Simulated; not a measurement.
**All-electron card of Eu**

```yaml
crystal:
  lattice:
    - [1.99707, -3.47971, 0.00000]
    - [1.99707, 3.47971, 0.00000]
    - [0.00000, 0.00000, 6.34073]
  atoms:
    - { symbol: Eu, position: [0.83687, 0.16313, 0.75000] }
    - { symbol: Eu, position: [0.16313, 0.83687, 0.25000] }
```

Atoms are numbered in the order listed.

The cell is the one relaxed in the Materials Project (mp-21462), not relaxed further here; entries there can be hypothetical.

Semilocal functionals without a Hubbard term describe localised f shells poorly; where the shell is localised, the real material differs.

The magnetic state is the one reached from the start moments; no search over orders was made, so it needn't be the ground state.

Spin–orbit coupling is left out, though it moves levels of the heavy atoms by tenths of an eV or more.

Method: DFT, r2SCAN, all-electron LAPW, scalar-relativistic.

Settings: a Γ-centred 12×12×7 k mesh, Fermi–Dirac smearing of 0.05 eV, basis error target 0.5 meV/atom, spin-polarised from start moments Eu1 7, Eu2 7 μB.

| Item | Value |
| --- | --- |
| Band gap | none: bands cross the Fermi level, a metal |
| Pressure at this cell | -0.29 GPa |
| Density of states at the Fermi level (0.2 eV bin) | 3.53 states/eV per cell |
| Moment of the cell | 16.36 μB |
| Volume per atom | 44.06 Å³ |

Q: Largest force: what does the calculation give?

A: 0.020 eV/Å on Eu1.

Q: Predict this quantity. Moments in the spheres.

A: Eu1 7.75 μB.

Timing: the run behind this (2 atoms in its input) took 3.6 min of wall time on one thread (processor not recorded). The command was `dft run input.yaml --threads 1 --pin off --max-ram 3072MiB --backend cpu --events-out ev --progress --plain --runs-dir out`. The program was a development build.
